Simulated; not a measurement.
**MoPt: equation of state with PBEsol**

The system is MoPt.

```xyz
2
Lattice="2.8215 0.0000 0.0000 -1.4107 2.4435 0.0000 0.0000 0.0000 4.5271" Properties=species:S:1:pos:R:3 pbc="T T T"
Pt    0.0000    1.6290    2.2635
Mo    1.4107    0.8145    0.0000
```

The cell comes from a database or a generator and needn't be the stable form of this composition.

| Item | Value |
| --- | --- |
| Program | unnamed code |
| Task | equation of state |
| Functional | PBEsol |
| Potentials or basis | built-in PAW |
| Cutoff | 420 eV |
| Density cutoff | 1680 eV |
| k mesh | 11 × 11 × 6 |
| Occupations | fermi-dirac, width 0.05 eV |
| Spin | no spin polarisation |

The equilibrium volume is 14.98 Å³/atom, the bulk modulus at fixed shape and positions is 295 GPa and the pressure derivative of the bulk modulus is 4.8.

Energy against volume, from the lowest point:
| volume (Å³/atom) | energy (meV/atom) |
| --- | --- |
| 14.669 | 6.33 |
| 14.981 | 0.00 |
| 15.293 | 5.67 |
| 15.605 | 21.97 |
| 15.917 | 47.70 |
| 16.230 | 81.77 |
| 16.542 | 123.20 |

All runs of the series together: 12 s on 2 threads of Intel(R) Xeon(R) Platinum 8375C CPU @ 2.90GHz (Ice Lake), on a shared host.

Caveat: the cell was scaled at fixed shape and fractional positions, which overstates the stiffness of a crystal with free parameters, most of all of layers and chains. The run has no spin-orbit coupling, so splittings on Pt are missing.
